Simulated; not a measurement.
The system is CaNi2.

```
CELL_PARAMETERS angstrom
0.00000 3.56266 3.56266
3.56266 0.00000 3.56266
3.56266 3.56266 0.00000
ATOMIC_POSITIONS crystal
Ni 0.12500 0.12500 0.62500
Ni 0.12500 0.62500 0.12500
Ni 0.62500 0.12500 0.12500
Ni 0.12500 0.12500 0.12500
Ca 0.75000 0.75000 0.75000
Ca 0.50000 0.50000 0.50000
```

The cell is a database's computed one.

```yaml
Program: an electronic-structure code
Task: relaxation of cell and atoms
Functional: SVWN5
Potentials_or_basis: built-in PAW
Cutoff: "420 eV (not typed: the program's choice for these potentials)"
k_mesh: 7 × 7 × 7
Occupations: fermi-dirac, width 0.05 eV
Spin: collinear spin, ferromagnetic start
Starting_moments: "[1.0, 1.0, 1.0, 1.0, 0.0, 0.0] μB"
```

At the start: volume 15.07 Å³/atom.

Task: Where does the relaxation end?

Result: It ends after 5 steps and the volume is 14.05 Å³/atom (-6.8 %); space group Fd-3m (No. 227, to 0.05 Å); moment 0.00 μB per cell.

Step by step:
```
step  energy change (eV)  largest force (eV/Å)  volume (Å³)
   1              0.0000                0.0000        90.44
   2             -0.1465                0.0000        85.01
   3             -0.1491                0.0000        84.18
   4             -0.1491                0.0000        84.27
   5             -0.1474                0.0000        84.27
```

Final structure:
```yaml
crystal:
  lattice:
    - [0.00000, 3.47978, 3.47978]
    - [3.47978, 0.00000, 3.47978]
    - [3.47978, 3.47978, 0.00000]
  atoms:
    - { symbol: Ni, position: [0.12500, 0.12500, 0.62500] }
    - { symbol: Ni, position: [0.12500, 0.62500, 0.12500] }
    - { symbol: Ni, position: [0.62500, 0.12500, 0.12500] }
    - { symbol: Ni, position: [0.12500, 0.12500, 0.12500] }
    - { symbol: Ca, position: [0.75000, 0.75000, 0.75000] }
    - { symbol: Ca, position: [0.50000, 0.50000, 0.50000] }
```

Caveat: the plane-wave basis is chosen anew once the cell has moved, so the energies of steps on either side of that aren't comparable; the PAW data sets come from PBE, with cores solved anew for the run's functional, which leaves a small shift of forces and pressure; the starting moments weren't kept.

Run time: the SVWN5 cell relaxation behind this (6 atoms in its input) took 2.3 min of wall time on 2 threads of Intel Xeon at 2.5 GHz (Skylake/Cascade Lake), with a peak memory of 0.52 GiB. Command: `dft run input.yaml --threads 2 --pin off --max-ram 5120MiB --backend cpu --events-out ev --progress --plain --runs-dir out`. The host was shared with other jobs. The program was a development build.
